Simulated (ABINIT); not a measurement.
The system is LaP.

```xyz
2
Lattice="0.0000 3.0125 3.0125 3.0125 0.0000 3.0125 3.0125 3.0125 0.0000" Properties=species:S:1:pos:R:3 pbc="T T T"
La    0.0000    0.0000    0.0000
P     3.0125    3.0125    3.0125
```

```yaml
Program: ABINIT 10.8.3 (patched build)
Task: relaxation of cell and atoms
Functional: PBEsol
Potentials_or_basis: PseudoDojo NC SR PBEsol v0.4.1 standard
Cutoff: 1497 eV
k_mesh: 6 × 6 × 6
Occupations: fermi-dirac, width 0.05 eV
Spin: no spin polarisation
```

At the start: pressure -1.7 GPa; volume 27.34 Å³/atom.

Q: Where does the relaxation end?

A: Over 4 steps the energy falls by 3.5 meV/atom and the volume is 26.71 Å³/atom (-2.3 %); space group Fm-3m (No. 225, to 0.05 Å).

Step by step:
| step | energy change (eV) | largest force (eV/Å) | pressure (GPa) | volume (Å³) |
| --- | --- | --- | --- | --- |
| 1 | 0.0000 | 0.0000 | -1.73 | 54.68 |
| 2 | -0.0028 | 0.0000 | -1.35 | 54.39 |
| 3 | -0.0069 | 0.0000 | 0.03 | 53.40 |
| 4 | -0.0069 | 0.0000 | 0.00 | 53.42 |

Final structure:
```
La P
1.0
     0.00000    2.98919    2.98919
     2.98919    0.00000    2.98919
     2.98919    2.98919    0.00000
La P
1 1
Direct
  0.00000 0.00000 0.00000
  0.50000 0.50000 0.50000
```

Cost: a run of the PBEsol cell relaxation behind this (2 atoms in its input) took 3.1 min on 4 MPI ranks of Intel Xeon 6975P-C (Granite Rapids). The command was `mpirun --bind-to none -np 4 abinit run.abi > log 2>&1`. The host was shared with other jobs.
